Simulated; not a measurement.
**Mn3RhN (Pm-3m): electronic heat capacity from the density of states**

The calculation used DFT PBE, scalar-relativistic, plane waves, PAW.

Settings: cutoff 420 eV, Γ-centred mesh 10×10×10 on the computed 5-atom cell, Gaussian smearing of 0.10 eV; collinear spin from starting moments 2.67 2.67 2.67 0.46 0 μB.

Relaxed cell: Pm-3m, a = 3.884 Å, b = 3.884 Å, c = 3.884 Å, α = 90.00°, β = 90.00°, γ = 90.00°, 5 atoms in the primitive cell. Whether it is the stable form of this composition wasn't checked.

The density of states at the Fermi level is 4.337 states/eV in the cell of 5 atoms (1 formula unit; both spins, tetrahedra on a 15×15×15 mesh). The run ends with a moment of 8.62 μB a cell (largest on a site 2.43 μB), and the figure is for this state; a paramagnetic sample can have a quite different one. Another magnetic order, if the compound takes it, can change N(E_F) and the shape of the cell a good deal, and may open a gap, where γ is close to zero.

Problem. What Sommerfeld coefficient does this give?

Solution. Per formula unit N(E_F) = 4.337 states/eV. γ = (π²/3) k_B² N(E_F) N_A = 2.357 mJ/(mol K²) per state/eV, so γ = 10.2 mJ/(mol K²), a mole of formula units. This is the bare band result: a measured γ of the same phase and magnetic order is as a rule larger by a factor 1 + λ from phonons and spin fluctuations. N(E_F) at one energy is sensitive to the mesh where the density of states has sharp peaks.

The run saw a state lower than the one given here. Moments started parallel, and an antiferromagnetic order may lie lower.

Only this magnetic start was tried.

Cost: 1 run of about 2.3 core-minutes, on Intel Xeon Platinum 8175M (Skylake/Cascade Lake) (shared hosts).